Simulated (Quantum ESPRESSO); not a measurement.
# HgTe (Coloradoite) (F-43m) in Quantum ESPRESSO: a series of runs

The runs below take HgTe (Coloradoite) through single point, equation of state, with r2SCAN.

Program: Quantum ESPRESSO 7.5. These are calculated values, not measurements. Logs are shortened: lines on timing, memory, paths and dates and some standing lists are left out, and cuts for length are marked.

### 1 The crystal as given

It takes space group F-43m (No. 216, cubic). Conventional cell: a = 6.429 Å, b = 6.429 Å, c = 6.429 Å, α = 90.00°, β = 90.00°, γ = 90.00°. Hg (site symmetry -43m) has 4 Te at 2.78 Å as nearest neighbours. Te (site symmetry -43m) is surrounded by 4 Hg at 2.78 Å.

### 2 Single point, r2SCAN, 31.22 Å³/atom

The input, pw.in:

```
&CONTROL
  calculation = 'scf'
  prefix = 'pwscf'
  outdir = './tmp'
  pseudo_dir = './pseudo'
  tprnfor = .true.
  tstress = .true.
  disk_io = 'nowf'
/
&SYSTEM
  ibrav = 0
  nat = 2
  ntyp = 2
  ecutwfc = 70
  nbnd = 26
  input_dft = 'r2scan'
  occupations = 'smearing'
  smearing = 'fd'
  degauss = 0.00367493
  nosym = .true.
  nr1 = 48
  nr2 = 48
  nr3 = 48
/
&ELECTRONS
  conv_thr = 1d-08
  electron_maxstep = 120
  mixing_beta = 0.5
/
ATOMIC_SPECIES
Hg   200.5920 Hg_ONCV_PBE-1.2.upf
Te   127.6000 Te_ONCV_PBE-1.2.upf
CELL_PARAMETERS angstrom
   0.0000000000    3.1488795465    3.1488795465
   3.1488795465    0.0000000000    3.1488795465
   3.1488795465    3.1488795465    0.0000000000
ATOMIC_POSITIONS crystal
Hg     0.0000000000    0.0000000000    0.0000000000
Te     0.7500000000    0.7500000000    0.7500000000
K_POINTS automatic
5 5 5 0 0 0
```

Potentials or basis: SG15 PBE 1.2.

Command:

```bash
OMP_NUM_THREADS=1 mpirun -n 2 pw.x -nk 2 -in pw.in > pw.out
```

pw.out:

```text
This program is part of the open-source Quantum ESPRESSO suite
     for quantum simulation of materials; please cite
         "P. Giannozzi et al., J. Phys.:Condens. Matter 21 395502 (2009);
         "P. Giannozzi et al., J. Phys.:Condens. Matter 29 465901 (2017);
         "P. Giannozzi et al., J. Chem. Phys. 152 154105 (2020);
     in publications or presentations arising from this work. More details at

     IMPORTANT: XC functional enforced from input :
     Exchange-correlation= R2SCAN
                           (   0   0   0   0   0 497 498)
     Any further DFT definition will be discarded
     Please, verify this is what you really want

     K-points division:     npool     =       2
     Subspace diagonalization in iterative solution of the eigenvalue problem:
     a serial algorithm will be used

     G-vector sticks info
     --------------------
     sticks:   dense  smooth     PW     G-vecs:    dense   smooth      PW
     Sum        1369    1369    397                33487    33487    5209

     Using Slab Decomposition

     bravais-lattice index     =            0
     lattice parameter (alat)  =       8.4153  a.u.
     unit-cell volume          =     421.4002 (a.u.)^3
     number of atoms/cell      =            2
     number of atomic types    =            2
     number of electrons       =        36.00
     number of Kohn-Sham states=           26
     kinetic-energy cutoff     =      70.0000  Ry
     charge density cutoff     =     280.0000  Ry
     scf convergence threshold =      1.0E-08
     mixing beta               =       0.5000
     number of iterations used =            8  plain     mixing
     Exchange-correlation= R2SCAN
                           (   0   0   0   0   0 497 498)

     celldm(1)=   8.415306  celldm(2)=   0.000000  celldm(3)=   0.000000
     celldm(4)=   0.000000  celldm(5)=   0.000000  celldm(6)=   0.000000

     crystal axes: (cart. coord. in units of alat)
               a(1) = (   0.000000   0.707107   0.707107 )
               a(2) = (   0.707107   0.000000   0.707107 )
               a(3) = (   0.707107   0.707107   0.000000 )

     reciprocal axes: (cart. coord. in units 2 pi/alat)
               b(1) = ( -0.707107  0.707107  0.707107 )
               b(2) = (  0.707107 -0.707107  0.707107 )
               b(3) = (  0.707107  0.707107 -0.707107 )

     PseudoPot. # 1 for Hg read from file:
     Hg_ONCV_PBE-1.2.upf
     Pseudo is Norm-conserving, Zval = 20.0
     Generated using ONCVPSP code by D. R. Hamann
     Using radial grid of  602 points,  8 beta functions with:
                l(1) =   0
                l(2) =   0
                l(3) =   1
                l(4) =   1
                l(5) =   2
                l(6) =   2
                l(7) =   3
                l(8) =   3

     PseudoPot. # 2 for Te read from file:
     Te_ONCV_PBE-1.2.upf
     Pseudo is Norm-conserving, Zval = 16.0
     Generated using ONCVPSP code by D. R. Hamann
     Using radial grid of  602 points,  6 beta functions with:
                l(1) =   0
                l(2) =   0
                l(3) =   1
                l(4) =   1
                l(5) =   2
                l(6) =   2

     atomic species   valence    mass     pseudopotential
     Hg               20.00   200.59200     Hg( 1.00)
     Te               16.00   127.60000     Te( 1.00)

     No symmetry found

   Cartesian axes

     site n.     atom                  positions (alat units)
         1        Hg     tau(   1) = (   0.0000000   0.0000000   0.0000000  )
         2        Te     tau(   2) = (   1.0606602   1.0606602   1.0606602  )

     number of k points=    63  Fermi-Dirac smearing, width (Ry)=  0.0037
                       cart. coord. in units 2pi/alat
        k(    1) = (   0.0000000   0.0000000   0.0000000), wk =   0.0160000
        k(    2) = (   0.1414214   0.1414214  -0.1414214), wk =   0.0320000
        k(    3) = (   0.2828427   0.2828427  -0.2828427), wk =   0.0320000
        k(    4) = (   0.1414214  -0.1414214   0.1414214), wk =   0.0320000
        k(    5) = (   0.2828427   0.0000000  -0.0000000), wk =   0.0320000
        k(    6) = (   0.4242641   0.1414214  -0.1414214), wk =   0.0320000
[... 55 lines left out ...]
        k(   62) = (  -0.7071068   0.1414214   0.4242641), wk =   0.0320000
        k(   63) = (  -0.5656854   0.2828427   0.2828427), wk =   0.0320000

     Dense  grid:    33487 G-vectors     FFT dimensions: (  48,  48,  48)

     WARNING: libxc functional with ID  497 depends
      on external parameters: check the user_guide of
      QE if you need to modify them or to check their
      default values.

     WARNING: libxc functional with ID  498 depends
      on external parameters: check the user_guide of
      QE if you need to modify them or to check their
      default values.

     Initial potential from superposition of free atoms

     starting charge      35.9422, renormalised to      36.0000
     Starting wfcs are random

     Self-consistent Calculation

     iteration #  1     ecut=    70.00 Ry     beta= 0.50
     Davidson diagonalization with overlap
     ethr =  1.00E-02,  avg # of iterations =  9.8

     total energy              =    -484.05954373 Ry
     estimated scf accuracy    <      65.35051299 Ry

     iteration #  2     ecut=    70.00 Ry     beta= 0.50
     Davidson diagonalization with overlap
     ethr =  1.00E-02,  avg # of iterations =  1.0

     total energy              =    -484.23416000 Ry
     estimated scf accuracy    <      16.76427733 Ry

     iteration #  3     ecut=    70.00 Ry     beta= 0.50
     Davidson diagonalization with overlap
     ethr =  1.00E-02,  avg # of iterations =  1.0

     total energy              =    -484.24445484 Ry
     estimated scf accuracy    <       0.15545286 Ry

     iteration #  4     ecut=    70.00 Ry     beta= 0.50
     Davidson diagonalization with overlap
     ethr =  4.32E-04,  avg # of iterations =  1.4

     total energy              =    -484.24931894 Ry
     estimated scf accuracy    <       0.00229608 Ry

     iteration #  5     ecut=    70.00 Ry     beta= 0.50
     Davidson diagonalization with overlap
     ethr =  6.38E-06,  avg # of iterations =  6.5

     total energy              =    -484.24968620 Ry
     estimated scf accuracy    <       0.00205473 Ry

     iteration #  6     ecut=    70.00 Ry     beta= 0.50
     Davidson diagonalization with overlap
     ethr =  5.71E-06,  avg # of iterations =  1.0

     total energy              =    -484.24967695 Ry
     estimated scf accuracy    <       0.00049551 Ry

     iteration #  7     ecut=    70.00 Ry     beta= 0.50
     Davidson diagonalization with overlap
     ethr =  1.38E-06,  avg # of iterations =  1.1

     total energy              =    -484.24968295 Ry
     estimated scf accuracy    <       0.00004096 Ry

     iteration #  8     ecut=    70.00 Ry     beta= 0.50
     Davidson diagonalization with overlap
     ethr =  1.14E-07,  avg # of iterations =  1.0

     total energy              =    -484.24968352 Ry
     estimated scf accuracy    <       0.00000108 Ry

     iteration #  9     ecut=    70.00 Ry     beta= 0.50
     Davidson diagonalization with overlap
     ethr =  3.01E-09,  avg # of iterations =  2.0

     total energy              =    -484.24968362 Ry
     estimated scf accuracy    <       0.00000067 Ry

     iteration # 10     ecut=    70.00 Ry     beta= 0.50
     Davidson diagonalization with overlap
     ethr =  1.87E-09,  avg # of iterations =  1.0

     total energy              =    -484.24968363 Ry
     estimated scf accuracy    <       0.00000005 Ry

     iteration # 11     ecut=    70.00 Ry     beta= 0.50
     Davidson diagonalization with overlap
     ethr =  1.27E-10,  avg # of iterations =  1.2

     End of self-consistent calculation

          k = 0.0000 0.0000 0.0000 (  4279 PWs)   bands (ev):

  -108.1501 -55.3911 -55.3911 -55.3911 -26.2920 -26.2920 -26.2920 -26.2715
   -26.2715  -2.9435   2.2167   2.2167   2.2167   2.9042   2.9042   9.7708
    10.2160  10.2160  10.2160  14.8543  14.8543  14.8543  17.1297  20.7898
    20.7898  20.7898

          k = 0.1414 0.1414-0.1414 (  4158 PWs)   bands (ev):

  -108.1501 -55.3912 -55.3911 -55.3911 -26.2923 -26.2919 -26.2919 -26.2714
   -26.2714  -2.7235   2.2797   2.2797   2.3083   2.9006   2.9006   7.2938
     9.7563   9.7563  11.3058  15.0902  15.4047  15.4047  18.5945  19.4855
    19.4855  20.7559

          k = 0.2828 0.2828-0.2828 (  4179 PWs)   bands (ev):

  -108.1501 -55.3913 -55.3912 -55.3912 -26.2928 -26.2917 -26.2917 -26.2712
   -26.2712  -2.3320   2.3643   2.3643   2.8718   2.9234   2.9234   4.7236
     9.1452   9.1452  11.1755  15.7349  15.7349  17.1980  18.2862  20.5334
    20.5334  23.3969

          k = 0.1414-0.1414 0.1414 (  4158 PWs)   bands (ev):

  -108.1501 -55.3912 -55.3911 -55.3911 -26.2923 -26.2919 -26.2919 -26.2714
   -26.2714  -2.7235   2.2797   2.2797   2.3083   2.9006   2.9006   7.2938
     9.7563   9.7563  11.3058  15.0902  15.4047  15.4047  18.5945  19.4855
    19.4855  20.7559

          k = 0.2828 0.0000-0.0000 (  4152 PWs)   bands (ev):

  -108.1501 -55.3912 -55.3912 -55.3912 -26.2927 -26.2917 -26.2917 -26.2716
   -26.2712  -2.6487   2.2387   2.3488   2.3488   2.8679   2.9308   7.2976
     9.0783   9.0783  12.3030  13.5607  16.4061  16.4061  17.6899  20.1064
    21.0566  22.0343

          k = 0.4243 0.1414-0.1414 (  4146 PWs)   bands (ev):

  -108.1501 -55.3913 -55.3912 -55.3912 -26.2930 -26.2917 -26.2915 -26.2715
   -26.2709  -2.3060   2.3593   2.4571   2.5934   2.9479   2.9532   5.3966
     8.1113   8.4847  12.5638  14.3245  16.3359  17.0490  19.3709  20.8289
    21.4172  23.1735

          k =-0.1414-0.4243 0.4243 (  4163 PWs)   bands (ev):

  -108.1501 -55.3913 -55.3912 -55.3912 -26.2927 -26.2919 -26.2915 -26.2713
   -26.2710  -2.1658   2.4118   2.4577   2.8655   2.9147   3.2557   4.3284
     7.4528   8.6713  12.5453  15.0804  16.5984  17.4558  19.3144  20.3139
    20.8405  23.5756
[... 360 lines left out ...]
  -108.1501 -55.3913 -55.3912 -55.3912 -26.2927 -26.2919 -26.2915 -26.2713
   -26.2710  -2.1658   2.4118   2.4577   2.8655   2.9147   3.2557   4.3284
     7.4528   8.6713  12.5453  15.0804  16.5984  17.4558  19.3144  20.3139
    20.8405  23.5756

          k =-0.2828 0.5657 0.0000 (  4183 PWs)   bands (ev):

  -108.1501 -55.3913 -55.3913 -55.3912 -26.2929 -26.2920 -26.2912 -26.2714
   -26.2708  -2.0824   2.4700   2.5209   2.7659   2.9121   3.3218   4.4914
     7.0636   7.8395  13.4363  14.7734  15.7874  18.2723  19.4191  21.2756
    22.8657  23.4327

          k =-0.1414 0.7071-0.1414 (  4176 PWs)   bands (ev):

  -108.1501 -55.3914 -55.3913 -55.3912 -26.2934 -26.2915 -26.2912 -26.2715
   -26.2706  -2.0277   2.4362   2.6124   2.7150   2.9500   3.5519   4.1475
     6.9655   7.8441  12.6509  14.0779  18.0223  18.5823  19.1830  21.2377
    23.2394  23.8828

          k =-0.7071 0.1414 0.4243 (  4183 PWs)   bands (ev):

  -108.1501 -55.3913 -55.3913 -55.3912 -26.2929 -26.2920 -26.2912 -26.2714
   -26.2708  -2.0824   2.4700   2.5209   2.7659   2.9121   3.3218   4.4914
     7.0636   7.8395  13.4363  14.7734  15.7874  18.2723  19.4191  21.2756
    22.8657  23.4327

          k =-0.5657 0.2828 0.2828 (  4163 PWs)   bands (ev):

  -108.1501 -55.3913 -55.3912 -55.3912 -26.2927 -26.2919 -26.2915 -26.2713
   -26.2710  -2.1658   2.4118   2.4577   2.8655   2.9147   3.2557   4.3284
     7.4528   8.6713  12.5453  15.0804  16.5984  17.4558  19.3144  20.3139
    20.8405  23.5756

     the Fermi energy is    10.2508 ev

!    total energy              =    -484.24968363 Ry
     estimated scf accuracy    <          5.6E-09 Ry
     smearing contrib. (-TS)   =      -0.00011281 Ry
     internal energy E=F+TS    =    -484.24957082 Ry

     The total energy is F=E-TS. E is the sum of the following terms:
     one-electron contribution =    -293.80150296 Ry
     hartree contribution      =     150.74550979 Ry
     xc contribution           =     -45.34476313 Ry
     ewald contribution        =    -295.84881452 Ry

     convergence has been achieved in  11 iterations

     Forces acting on atoms (cartesian axes, Ry/au):

     atom    1 type  1   force =    -0.00000018   -0.00000044    0.00000010
     atom    2 type  2   force =     0.00000018    0.00000044   -0.00000010

     Total force =     0.000001     Total SCF correction =     0.000001
     SCF correction compared to forces is large: reduce conv_thr to get better values

     Computing stress (Cartesian axis) and pressure

          total   stress  (Ry/bohr**3)                   (kbar)     P=       68.53
   0.00046583  -0.00000000   0.00000000           68.53       -0.00        0.00
  -0.00000000   0.00046583   0.00000000           -0.00       68.53        0.00
   0.00000000   0.00000000   0.00046583            0.00        0.00       68.53

=------------------------------------------------------------------------------=
   JOB DONE.
=------------------------------------------------------------------------------=
```

Run time: 3.4 min. Hardware: 2 MPI ranks of Arm Neoverse V2, shared host; peak memory 0.3 GiB.

What came out:

- Free energy: -6588.5526 eV
- Pressure: 6.9 GPa
- Band gap on the k mesh: none (metal or under the smearing width)

Caveat: the k mesh is coarse; the potentials were made for another functional, which shifts forces and pressure.

### 3 Single point, r2SCAN, 31.89 Å³/atom

pw.in: that of step 2 with these lines changed.

```diff
@@ -33,5 +33,5 @@
 CELL_PARAMETERS angstrom
-   0.0000000000    3.1488795465    3.1488795465
-   3.1488795465    0.0000000000    3.1488795465
-   3.1488795465    3.1488795465    0.0000000000
+   0.0000000000    3.1710554852    3.1710554852
+   3.1710554852    0.0000000000    3.1710554852
+   3.1710554852    3.1710554852    0.0000000000
 ATOMIC_POSITIONS crystal
```

Potentials or basis: SG15 PBE 1.2.

Command:

```bash
OMP_NUM_THREADS=1 mpirun -n 2 pw.x -nk 2 -in pw.in > pw.out
```

It took 3.4 min on 2 MPI ranks of Arm Neoverse V2, shared host; peak memory 0.3 GiB.

It converged, with:

```
Free energy            : -6588.6034 eV
Pressure               : 5.4 GPa
Band gap on the k mesh : none (metal or under the smearing width)
```

Caveat: the k mesh is coarse; the potentials were made for another functional, which shifts forces and pressure.

### 4 Single point, r2SCAN, 32.55 Å³/atom

pw.in: that of step 3 with these lines changed.

```diff
@@ -33,5 +33,5 @@
 CELL_PARAMETERS angstrom
-   0.0000000000    3.1710554852    3.1710554852
-   3.1710554852    0.0000000000    3.1710554852
-   3.1710554852    3.1710554852    0.0000000000
+   0.0000000000    3.1929255244    3.1929255244
+   3.1929255244    0.0000000000    3.1929255244
+   3.1929255244    3.1929255244    0.0000000000
 ATOMIC_POSITIONS crystal
```

Command:

```bash
OMP_NUM_THREADS=1 mpirun -n 2 pw.x -nk 2 -in pw.in > pw.out
```

It took 3.4 min on 2 MPI ranks of Arm Neoverse V2, shared host; peak memory 0.3 GiB.

The run converged. Its results:

- Free energy: -6588.6428 eV
- Pressure: 4.1 GPa
- Band gap on the k mesh: none (metal or under the smearing width)

Caveat: the k mesh is coarse; the potentials were made for another functional, which shifts forces and pressure.

### 5 Single point, r2SCAN, 33.22 Å³/atom

pw.in: that of step 4 with these lines changed.

```diff
@@ -33,5 +33,5 @@
 CELL_PARAMETERS angstrom
-   0.0000000000    3.1929255244    3.1929255244
-   3.1929255244    0.0000000000    3.1929255244
-   3.1929255244    3.1929255244    0.0000000000
+   0.0000000000    3.2145000000    3.2145000000
+   3.2145000000    0.0000000000    3.2145000000
+   3.2145000000    3.2145000000    0.0000000000
 ATOMIC_POSITIONS crystal
```

Command:

```bash
OMP_NUM_THREADS=1 mpirun -n 2 pw.x -nk 2 -in pw.in > pw.out
```

It took 3.5 min on 2 MPI ranks of Arm Neoverse V2, shared host; peak memory 0.32 GiB.

It converged, with:

* Free energy: -6588.6722 eV
* Pressure: 3.0 GPa
* Band gap on the k mesh: none (metal or under the smearing width)

Caveat: the k mesh is coarse; the potentials were made for another functional, which shifts forces and pressure.

### 6 Single point, r2SCAN, 33.88 Å³/atom

pw.in: that of step 5 with these lines changed.

```diff
@@ -33,5 +33,5 @@
 CELL_PARAMETERS angstrom
-   0.0000000000    3.2145000000    3.2145000000
-   3.2145000000    0.0000000000    3.2145000000
-   3.2145000000    3.2145000000    0.0000000000
+   0.0000000000    3.2357886999    3.2357886999
+   3.2357886999    0.0000000000    3.2357886999
+   3.2357886999    3.2357886999    0.0000000000
 ATOMIC_POSITIONS crystal
```

Potentials or basis: SG15 PBE 1.2.

Command:

```bash
OMP_NUM_THREADS=1 mpirun -n 2 pw.x -nk 2 -in pw.in > pw.out
```

It took 3.5 min on 2 MPI ranks of Arm Neoverse V2, shared host; peak memory 0.32 GiB.

The run converged. Its results:

| Quantity | Value |
| --- | --- |
| Free energy | -6588.6926 eV |
| Pressure | 2.0 GPa |
| Band gap on the k mesh | none (metal or under the smearing width) |

Caveat: the k mesh is coarse; the potentials were made for another functional, which shifts forces and pressure.

### 7 Single point, r2SCAN, 34.54 Å³/atom

pw.in: that of step 6 with these lines changed.

```diff
@@ -33,5 +33,5 @@
 CELL_PARAMETERS angstrom
-   0.0000000000    3.2357886999    3.2357886999
-   3.2357886999    0.0000000000    3.2357886999
-   3.2357886999    3.2357886999    0.0000000000
+   0.0000000000    3.2568009036    3.2568009036
+   3.2568009036    0.0000000000    3.2568009036
+   3.2568009036    3.2568009036    0.0000000000
 ATOMIC_POSITIONS crystal
```

Command:

```bash
OMP_NUM_THREADS=1 mpirun -n 2 pw.x -nk 2 -in pw.in > pw.out
```

Wall time 3.5 min (2 MPI ranks of Arm Neoverse V2, shared host); peak memory 0.32 GiB.

The run converged. Its results:

```yaml
Free_energy: -6588.7049 eV
Pressure: 1.0 GPa
Band_gap_on_the_k_mesh: none (metal or under the smearing width)
```

Caveat: the k mesh is coarse; the potentials were made for another functional, which shifts forces and pressure.

### 8 Single point, r2SCAN, 35.21 Å³/atom

pw.in: that of step 7 with these lines changed.

```diff
@@ -33,5 +33,5 @@
 CELL_PARAMETERS angstrom
-   0.0000000000    3.2568009036    3.2568009036
-   3.2568009036    0.0000000000    3.2568009036
-   3.2568009036    3.2568009036    0.0000000000
+   0.0000000000    3.2775454177    3.2775454177
+   3.2775454177    0.0000000000    3.2775454177
+   3.2775454177    3.2775454177    0.0000000000
 ATOMIC_POSITIONS crystal
```

Command:

```bash
OMP_NUM_THREADS=1 mpirun -n 2 pw.x -nk 2 -in pw.in > pw.out
```

Run time: 3.5 min. Hardware: 2 MPI ranks of Arm Neoverse V2, shared host; peak memory 0.32 GiB.

It converged, with:

```
Free energy            : -6588.7100 eV
Pressure               : 0.2 GPa
Band gap on the k mesh : none (metal or under the smearing width)
```

Caveat: the k mesh is coarse; the potentials were made for another functional, which shifts forces and pressure.

### 9 Equation of state, r2SCAN

Potentials or basis: SG15 PBE 1.2.

This step only gathers the single runs of the series.

Results:

| Quantity | Value |
| --- | --- |
| Equilibrium volume | 35.40 Å³/atom (rough: see the caveat) |
| Bulk modulus | 40 GPa (rough) |

Energy against volume, from the lowest point:
```tsv
volume (Å³/atom)	energy (meV/atom)
31.223	78.73
31.887	53.35
32.551	33.62
33.215	18.92
33.880	8.73
34.544	2.56
35.208	0.00
```

Caveat: the potentials were made for another functional, which shifts forces and pressure; the minimum lies near or beyond the end of the volumes run. Spin-orbit coupling is left out, which matters for the levels of Hg, Te.
